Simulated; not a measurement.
# In (Im-3m): notebook

One crystal, In, is run at these levels: LDA; tasks: single point, equation of state.

All numbers are computed with an electronic-structure code; they aren't measurements. Logs are shortened: lines on timing, memory, paths and dates and some standing lists are left out, and cuts for length are marked.

**1. Starting point**

Symmetry: Im-3m, No. 229, cubic system. The conventional cell has a = 3.765 Å, b = 3.765 Å, c = 3.765 Å, α = 90.00°, β = 90.00°, γ = 90.00°. In (site symmetry m-3m) has 8 In at 3.26 Å as nearest neighbours.

This isn't the form of In at room conditions, which is tetragonal.

**2. Single point, LDA, 25.08 Å³/atom (volume scaled by 0.94)**

Contents of input.yaml:

```yaml
crystal:
  lattice:
    - [-1.8440955744, 1.8440955744, 1.8440955744]
    - [1.8440955744, -1.8440955744, 1.8440955744]
    - [1.8440955744, 1.8440955744, -1.8440955744]
  atoms:
    - { symbol: In, position: [0.0, 0.0, 0.0] }
kpoints:
  mp_grid: { grid: [10, 10, 10] }
scf:
  occupations: { method: fermi_dirac, width: 0.05 }
hamiltonian:
  xc: lda
  pseudopotentials: { kind: all_electron, lapw: { basis_error: 0.001 } }
output:
  forces: true
  stress: true
  eigenvalues: true
```

Potentials or basis: all-electron LAPW, scalar-relativistic.

On the command line:

```
$ dft run input.yaml --threads 1 --pin off --max-ram 3072MiB --backend cpu --events-out ev --progress --plain --runs-dir out
```

The program printed:

```text
Warning: RAYON_NUM_THREADS=1 ignored (pool sized by the plan → 1); use --threads N
LAPW: plane waves up to 7.014 Å⁻¹, error target 1.0e-3 eV per atom; small_component_spin mean_spin; In in spheres of 1.597 Å, 21 of its electrons in bands, Dirac shells [] (how accurate: hamiltonian.pseudopotentials.lapw.basis_error, Limitations)
Engine: dft, x86_64-unknown-linux-gnu
Pseudopotentials: kind: all_electron
Pseudopotential: In, LAPW, valence charge 21, lapw/all_electron/scalar/gaussian/In, Koelling and Harmon's equation, gaussian nucleus
Functional definition: SPW92
  exchange = slater_x
  correlation = pw_c
Crystal: 1 atoms, lattice volume = 25.085 Å³
Basis set: ecut = 187.4303007839809 eV, 141 PW (Γ), exchange–correlation at level 2
Bands: 15, of which v1, the nominal top of the filled ones, is band 11 counted from 1 (10 counted from 0)
Symmetry: 48 space group operations
Space group: Im-3m (ITA 229), of the structure as read, at distance tolerance 2.9e-5 Å
k-points: 47 of 1000
Non-local potential: In, projectors of the file, none
Initial density: superposition of atomic densities (chi_scale 0.1, normalization cell)
Initial wavefunctions: plane waves of lowest kinetic energy (no species holds an atomic orbital)
Functional: x = slater, c = lda
iter 1 solved again at ethr=2.86e-5 eV; its pass at ethr=1.00e-1 eV (dr2=6.00e-3 eV) is discarded
SCF iter   1: F=—  HF=-159905.484694 eV  |F-HF|=—  |Δ(HF+E_count)|=         —  Δρ=5.84e-3  dr2=6.04e-3  ethr=2.86e-5  ⟨swp⟩=3.6  Hψ=5163  notcnv=0
preconditioner: auto → Kerker (q_TF=auto, 2.649 Å⁻¹)  [metal: Δε(μ)=0.053 eV  Ē_g=19.686 eV  σ=0.050 eV  W_gap=0.26  n_scr=12 (ndim 8)  ℏωp=26.7 eV  f_vac=0.000  D(μ)=0.69/eV (n_scr^D=0)]
SCF iter   2: F=—  HF=-159905.450809 eV  |F-HF|=—  |Δ(HF+E_count)|=   3.39e-2  Δρ=2.93e-3  dr2=1.80e-3  ethr=2.86e-5  ⟨swp⟩=2.0  Hψ=2039  notcnv=0
SCF iter   3: F=—  HF=-159905.448006 eV  |F-HF|=—  |Δ(HF+E_count)|=   2.80e-3  Δρ=1.96e-3  dr2=9.36e-4  ethr=8.58e-6  ⟨swp⟩=2.0  Hψ=2000  notcnv=0
SCF iter   4: F=—  HF=-159905.447500 eV  |F-HF|=—  |Δ(HF+E_count)|=   5.05e-4  Δρ=8.24e-4  dr2=2.21e-4  ethr=4.46e-6  ⟨swp⟩=2.0  Hψ=1999  notcnv=0
iter 5 solved again at ethr=8.61e-8 eV; its pass at ethr=1.05e-6 eV (dr2=1.81e-5 eV) is discarded
SCF iter   5: F=—  HF=-159905.447553 eV  |F-HF|=—  |Δ(HF+E_count)|=   5.27e-5  Δρ=2.18e-4  dr2=1.81e-5  ethr=8.61e-8  ⟨swp⟩=2.0  Hψ=3386  notcnv=0
SCF iter   6: F=—  HF=-159905.447554 eV  |F-HF|=—  |Δ(HF+E_count)|=   1.35e-6  Δρ=5.80e-5  dr2=6.40e-7  ethr=8.60e-8  ⟨swp⟩=2.0  Hψ=1997  notcnv=0
SCF iter   7: F=-159905.447555 eV  HF=-159905.447555 eV  |F-HF|=5.18e-9  |Δ(HF+E_count)|=   1.26e-7  Δρ=9.09e-6  dr2=1.47e-8  ethr=3.05e-9  ⟨swp⟩=2.0  Hψ=1997  notcnv=0
SCF 1 converged in 7 iterations: F = -159905.447555 eV  dr2 = 1.47e-8
SCF converged after 7 iterations
Free energy (F): -159905.447555 eV
Harris-Foulkes:  -159905.447555 eV  (|F-HF|=5.18e-9)
Internal energy: -159905.442169 eV  (E = F + TS)
E sigma→0 (E₀):  -159905.444862 eV
Entropy (-TS):   -0.005386 eV (-5.386 meV/atom)
Fermi energy:    13.841649 eV
--- Per-component energies (eV) ---
  E_band       = -536.336705
  E_kinetic    = 167794.565094
  E_xc         = -4210.624430
  E_electrostatic = -323489.382833  (all electrons and nuclei)
  E_smearing   = -0.005386  (= −TS)
  E_closure    = 0.000000  (closes the sum)
  E_atoms      = -159902.245388  (free atoms, spherical and without spin; not in F)
  Σ components = -159905.447555   (vs F -159905.447555, Δ=0.00e0)
  Basis errors (estimates in eV, not in F): energy 2.4e-4 per atom: plane waves 2.3e-4 (1.2e-4 summed), levels above the bands 1.8e-112, relativity 2.4e-9, radial functions 2.7e-6, core shells 2.0e-9; eigenvalues (radial functions only) 3.9e-5; not estimated: angular momenta, meshes, grids; target (lapw.basis_error) 1.0e-3; muffin-tin radii In 1.597 Å
--- Forces (eV/Å), atoms counted from 1 ---
  atom   1  In    -0.00000000     0.00000000     0.00000000
  max |Σ_I F_I| component: 5.51e-31 eV/Å
--- Stress (GPa, compression-positive) ---
       -0.491387      -0.000000      -0.000000
       -0.000000      -0.491387       0.000000
       -0.000000       0.000000      -0.491387
  P = ⅓ Tr σ = -0.4914 GPa (-4.914 kbar)
--- Band table (eV; the first three rows and the last of 47) ---
  k-point 0: bands = ["-101.1620", "-59.7495", "-59.7495", "-59.7495", "-0.7104", "-0.7104", "-0.7104", "-0.3949", "-0.3949", "4.0512", "25.3319", "25.3319", "25.3319", "27.1345", "27.1345"]
  k-point 1: bands = ["-101.1619", "-59.7505", "-59.7499", "-59.7495", "-0.7228", "-0.7000", "-0.6639", "-0.4079", "-0.3952", "4.2911", "23.1500", "24.3024", "24.7408", "26.1922", "26.4894"]
  k-point 2: bands = ["-101.1617", "-59.7531", "-59.7510", "-59.7494", "-0.7552", "-0.6871", "-0.5399", "-0.4329", "-0.3960", "5.0209", "19.5328", "22.6276", "23.4772", "25.4301", "25.5890"]
  k-point 46: bands = ["-101.1607", "-59.7582", "-59.7582", "-59.7582", "-0.8400", "-0.8400", "-0.2465", "-0.2465", "-0.2465", "15.0625", "15.1481", "15.1481", "15.1481", "19.4246", "19.4246"]
```

Run time: 3.8 s. Hardware: 1 thread of AMD EPYC 7R13 (Zen 3), shared host; peak memory 0.25 GiB.

Results:

| Item | Value |
| --- | --- |
| Free energy | -159905.4476 eV |
| Pressure | -0.5 GPa |
| Band gap on the k mesh | none (metal or under the smearing width) |

**3. Single point, LDA, 25.62 Å³/atom (volume scaled by 0.96)**

Changes to input.yaml since step 2:

```diff
@@ -2,5 +2,5 @@
   lattice:
-    - [-1.8440955744, 1.8440955744, 1.8440955744]
-    - [1.8440955744, -1.8440955744, 1.8440955744]
-    - [1.8440955744, 1.8440955744, -1.8440955744]
+    - [-1.8570825908, 1.8570825908, 1.8570825908]
+    - [1.8570825908, -1.8570825908, 1.8570825908]
+    - [1.8570825908, 1.8570825908, -1.8570825908]
   atoms:
```

Potentials or basis: all-electron LAPW, scalar-relativistic.

On the command line:

```
$ dft run input.yaml --threads 1 --pin off --max-ram 3072MiB --backend cpu --events-out ev --progress --plain --runs-dir out
```

Run time: 2.9 s. Hardware: 1 thread of AMD EPYC 7R13 (Zen 3), shared host; peak memory 0.27 GiB.

The run converged. Its results:

| Property | Result |
| --- | --- |
| Free energy | -159905.4444 eV |
| Pressure | -1.4 GPa |
| Band gap on the k mesh | none (metal or under the smearing width) |

**4. Single point, LDA, 26.15 Å³/atom (volume scaled by 0.98)**

Changes to input.yaml since step 3:

```diff
@@ -2,5 +2,5 @@
   lattice:
-    - [-1.8570825908, 1.8570825908, 1.8570825908]
-    - [1.8570825908, -1.8570825908, 1.8570825908]
-    - [1.8570825908, 1.8570825908, -1.8570825908]
+    - [-1.8698904617, 1.8698904617, 1.8698904617]
+    - [1.8698904617, -1.8698904617, 1.8698904617]
+    - [1.8698904617, 1.8698904617, -1.8698904617]
   atoms:
```

On the command line:

```
$ dft run input.yaml --threads 1 --pin off --max-ram 3072MiB --backend cpu --events-out ev --progress --plain --runs-dir out
```

Run time: 2.6 s. Hardware: 1 thread of AMD EPYC 7R13 (Zen 3), shared host; peak memory 0.27 GiB.

It converged, with:

```
Free energy            : -159905.4385 eV
Pressure               : -2.1 GPa
Band gap on the k mesh : none (metal or under the smearing width)
```

**5. Single point, LDA, 26.69 Å³/atom**

Changes to input.yaml since step 4:

```diff
@@ -2,5 +2,5 @@
   lattice:
-    - [-1.8698904617, 1.8698904617, 1.8698904617]
-    - [1.8698904617, -1.8698904617, 1.8698904617]
-    - [1.8698904617, 1.8698904617, -1.8698904617]
+    - [-1.88252524, 1.88252524, 1.88252524]
+    - [1.88252524, -1.88252524, 1.88252524]
+    - [1.88252524, 1.88252524, -1.88252524]
   atoms:
```

On the command line:

```
$ dft run input.yaml --threads 1 --pin off --max-ram 3072MiB --backend cpu --events-out ev --progress --plain --runs-dir out
```

Run time: 2.7 s. Hardware: 1 thread of AMD EPYC 7R13 (Zen 3), shared host; peak memory 0.28 GiB.

It converged, with:

| Item | Value |
| --- | --- |
| Free energy | -159905.4302 eV |
| Pressure | -2.8 GPa |
| Band gap on the k mesh | none (metal or under the smearing width) |

**6. Single point, LDA, 27.22 Å³/atom (volume scaled by 1.02)**

Changes to input.yaml since step 5:

```diff
@@ -2,5 +2,5 @@
   lattice:
-    - [-1.88252524, 1.88252524, 1.88252524]
-    - [1.88252524, -1.88252524, 1.88252524]
-    - [1.88252524, 1.88252524, -1.88252524]
+    - [-1.8949926579, 1.8949926579, 1.8949926579]
+    - [1.8949926579, -1.8949926579, 1.8949926579]
+    - [1.8949926579, 1.8949926579, -1.8949926579]
   atoms:
```

Potentials or basis: all-electron LAPW, scalar-relativistic.

On the command line:

```
$ dft run input.yaml --threads 1 --pin off --max-ram 3072MiB --backend cpu --events-out ev --progress --plain --runs-dir out
```

Wall time 2.9 s (1 thread of AMD EPYC 7R13 (Zen 3), shared host); peak memory 0.27 GiB.

Results (log left out):

- Free energy: -159905.4197 eV
- Pressure: -3.4 GPa
- Band gap on the k mesh: none (metal or under the smearing width)

**7. Single point, LDA, 27.75 Å³/atom (volume scaled by 1.04)**

Changes to input.yaml since step 6:

```diff
@@ -2,5 +2,5 @@
   lattice:
-    - [-1.8949926579, 1.8949926579, 1.8949926579]
-    - [1.8949926579, -1.8949926579, 1.8949926579]
-    - [1.8949926579, 1.8949926579, -1.8949926579]
+    - [-1.9072981498, 1.9072981498, 1.9072981498]
+    - [1.9072981498, -1.9072981498, 1.9072981498]
+    - [1.9072981498, 1.9072981498, -1.9072981498]
   atoms:
```

On the command line:

```
$ dft run input.yaml --threads 1 --pin off --max-ram 3072MiB --backend cpu --events-out ev --progress --plain --runs-dir out
```

It took 3 s on 1 thread of AMD EPYC 7R13 (Zen 3), shared host; peak memory 0.27 GiB.

Results (log left out):

* Free energy: -159905.4073 eV
* Pressure: -4.0 GPa
* Band gap on the k mesh: none (metal or under the smearing width)

**8. Single point, LDA, 28.29 Å³/atom (volume scaled by 1.06)**

Changes to input.yaml since step 7:

```diff
@@ -2,5 +2,5 @@
   lattice:
-    - [-1.9072981498, 1.9072981498, 1.9072981498]
-    - [1.9072981498, -1.9072981498, 1.9072981498]
-    - [1.9072981498, 1.9072981498, -1.9072981498]
+    - [-1.9194468732, 1.9194468732, 1.9194468732]
+    - [1.9194468732, -1.9194468732, 1.9194468732]
+    - [1.9194468732, 1.9194468732, -1.9194468732]
   atoms:
```

On the command line:

```
$ dft run input.yaml --threads 1 --pin off --max-ram 3072MiB --backend cpu --events-out ev --progress --plain --runs-dir out
```

It took 2.7 s on 1 thread of AMD EPYC 7R13 (Zen 3), shared host; peak memory 0.25 GiB.

The run converged. Its results:

| Item | Value |
| --- | --- |
| Free energy | -159905.3931 eV |
| Pressure | -4.5 GPa |
| Band gap on the k mesh | none (metal or under the smearing width) |

**9. Equation of state, LDA**

Potentials or basis: all-electron LAPW, scalar-relativistic.

This step only gathers the single runs of the series.

Results:

* Equilibrium volume: 24.81 Å³/atom (rough: see the caveat)
* Bulk modulus: 46 GPa (rough)

Energy against volume, from the lowest point:
```csv
volume (Å³/atom),energy (meV/atom)
25.085,0.00
25.618,3.14
26.152,9.03
26.686,17.36
27.220,27.86
27.753,40.29
28.287,54.41
```

Caveat: the minimum lies near or beyond the end of the volumes run.
